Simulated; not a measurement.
# Ba2YReO6: settings compared

The command:

```bash
dft run input.yaml --threads 1 --pin off --max-ram 2560MiB --backend cpu --events-out ev --progress --plain --runs-dir out
```

Input:

```yaml
crystal:
  lattice:
    - [0.0, 4.16771, 4.16771]
    - [4.16771, 0.0, 4.16771]
    - [4.16771, 4.16771, 0.0]
  atoms:
    - { symbol: Ba, position: [0.25, 0.25, 0.25] }
    - { symbol: Ba, position: [0.75, 0.75, 0.75] }
    - { symbol: "Y", position: [0.5, 0.5, 0.5] }
    - { symbol: O, position: [0.75, 0.25, 0.25] }
    - { symbol: O, position: [0.25, 0.75, 0.25] }
    - { symbol: O, position: [0.25, 0.75, 0.75] }
    - { symbol: O, position: [0.75, 0.25, 0.75] }
    - { symbol: O, position: [0.25, 0.25, 0.75] }
    - { symbol: O, position: [0.75, 0.75, 0.25] }
    - { symbol: Re, position: [0.0, 0.0, 0.0] }
  symmetry: { tolerance: 0.0003 }
kpoints:
  mp_grid: { grid: [4, 4, 4], shift: [0, 0, 0] }
magnetization:
  spin_polarized: false
scf:
  occupations: { method: tetrahedron }
hamiltonian:
  pseudopotentials: { kind: paw }
  xc: pbe
basis:
  ecutwfc: 420
output:
  forces: true
  stress: true
  eigenvalues: true
```

Origin of the cell: a database entry, scaled a little.

Output of this run (shortened):

```
Warning: output.forces, output.stress, relax.cell or npt_langevin: where a Kohn–Sham band that disperses or a degenerate level is filled in part under the method tetrahedron, the forces or th […]
band count auto-derived: 52 (N_el = 82.0; filled up to band 41; 51 by the electrons, moments and atoms)
Pseudopotentials: kind: paw
Pseudopotential: Ba, paw, valence charge 10, recommended cutoff 420 eV (normal), Ba.paw
Pseudopotential: Y, paw, valence charge 11, recommended cutoff 420 eV (normal), Y.paw
Pseudopotential: O, paw, valence charge 6, recommended cutoff 420 eV (normal), O.paw
Pseudopotential: Re, paw, valence charge 15, recommended cutoff 420 eV (normal), Re.paw
Functional definition: PBE
  exchange = pbe_x(kappa = kappa, mu = beta*pi^2/3)
  correlation = pbe_c(beta = beta)
Crystal: 10 atoms, lattice volume = 144.785 Å³
Basis set: ecut = 420 eV, 2741 PW (Γ), exchange–correlation on 80×80×80 points (8 copies of the dense FFT grid, shifted against one another)
[… 12 lines left out …]
Initial density: superposition of atomic densities (neutral atoms: chi_scale 0, normalization atom), corrected by the library's trained network
Functional: x = pbe(κ = 0.804, μ = 0.219515), c = pbe(β = 0.066725)
SCF iter   1: F=—  HF=-30030.264449 eV  Δρ=1.05e-3  dr2=1.55e-3  defer=4
SCF iter   2: F=—  HF=-30030.265485 eV  Δρ=4.97e-4  dr2=4.74e-4  defer=30
SCF iter   3: F=—  HF=-30030.265578 eV  Δρ=2.82e-4  dr2=2.32e-4  defer=30
SCF iter   4: F=—  HF=-30030.265533 eV  Δρ=9.48e-5  dr2=1.34e-5  defer=30
SCF iter   5: F=—  HF=-30030.265642 eV  Δρ=5.91e-5  dr2=4.37e-6  defer=30
SCF iter   6: F=—  HF=-30030.265642 eV  Δρ=1.25e-5  dr2=1.41e-7  defer=30
SCF iter   7: F=-30030.265641 eV  HF=-30030.265641 eV  Δρ=2.82e-6  dr2=1.01e-8
SCF 1 converged in 7 iterations: F = -30030.265641 eV  dr2 = 1.01e-8
SCF converged after 7 iterations
Stability not checked: this state was not tested for a lower state beside it, because cold or Methfessel-Paxton smearing, or corrected tetrahedra, fill the levels in a way that the test cannot read (fill_not_monotonic; […]
Free energy (F): -30030.265641 eV
Harris-Foulkes:  -30030.265641 eV  (|F-HF|=1.71e-10)
Internal energy: -30030.253472 eV  (E = F + TS)
E sigma→0 (E₀):  -30030.265641 eV
Entropy (-TS):   -0.012169 eV (-1.217 meV/atom)
Fermi energy:    12.028007 eV
--- Per-component energies (eV) ---
  E_band       = -261.690407
  E_kinetic    = 2238.663726
  E_local      = -4367.033073  (includes V_loc(G=0)·N_el)
  E_nonlocal   = 500.744294
  E_hartree    = 1596.088181
  E_xc         = -1361.289019
  E_vxc        = -1346.146458  (∫ρ·V_xc dr)
  E_paw        = -22882.768431  (= ΣΔE_a)
  E_vpaw       = -480.106362  (= ΣTr[D̂ρ^β])
  E_aug_tail   = 0.014674  (compensation charges beyond the density's cutoff)
  E_ewald      = -5754.673824
  E_smearing   = -0.012169  (= −TS)
  Σ components = -30030.265641   (vs F -30030.265641, Δ=0.00e0)
--- Forces (eV/Å), atoms counted from 1 ---
  atom   1  Ba    -0.000000    -0.000000     0.000000
  atom   2  Ba    -0.000000    -0.000000     0.000000
[… 3 lines left out …]
  atom   6  O      4.421109     0.000000     0.000000
  atom   7  O     -0.000000     4.421109     0.000000
  atom   8  O     -0.000000    -0.000000    -4.421109
  atom   9  O     -0.000000     0.000000     4.421109
  atom  10  Re    -0.000000     0.000000    -0.000000
  max |Σ_I F_I| component: 8.88e-16 eV/Å
--- Stress (GPa, compression-positive) ---
        3.572734       0.000000       0.000000
        0.000000       3.572734      -0.000000
        0.000000       0.000000       3.572734
  P = ⅓ Tr σ = 3.5727 GPa (35.727 kbar)
```

The same input was run again with these changes:

1. `basis.ecutwfc` 420 → "300 eV"; `accuracy` default → low
2. `basis.ecutwfc` 420 → "600 eV"; `scf.occupations.method` tetrahedron → fermi_dirac; `scf.occupations.width` default → 0.15; `scf.algorithm` default → density_mixing
3. `basis.ecutwfc` 420 → "800 eV"
4. `magnetization` { spin_polarized: false } → { spin_polarized: true, spin_orbit: true }; `hamiltonian.pseudopotentials` { kind: paw } → { kind: nc }; `scf.max_iter` default → 100; typed moments: none

```
 run            end  SCF iterations  P (GPa)  max force component (eV/Å)  moment (μB)  ΔE(σ→0) (meV/atom)
base      converged               7     3.57                       4.421            –                   0
   1      converged               7     4.10                       4.397            –              291.99
   2      converged               6     3.89                       4.393            –               -6.54
   3      converged               7     3.58                       4.421            –               -4.27
   4  input refused               0        –                           –            –                   –
```

Energies are compared only where functional, datasets, charge and starting cell are the same.

Not properties of the system: run 1 (too coarse or loose: `basis.ecutwfc` = "300 eV", `accuracy` = low).

Caveats of the base run: forces and stress under tetrahedra may miss the slope of the energy; no moments, though an odd count or open d shells may carry them; no spin-orbit coupling, though heavy elements are present; the database entry stands far from equilibrium and may be faulty; the k mesh is coarse if the cell is a metal.

Run 1: the cutoff lies below the datasets' advice.

The base run ran for 4.9 s on 1 thread of Intel(R) Xeon(R) Platinum 8259CL CPU @ 2.50GHz (Skylake/Cascade Lake), on a shared host, peak memory 0.49 GiB, from the program's own first density.
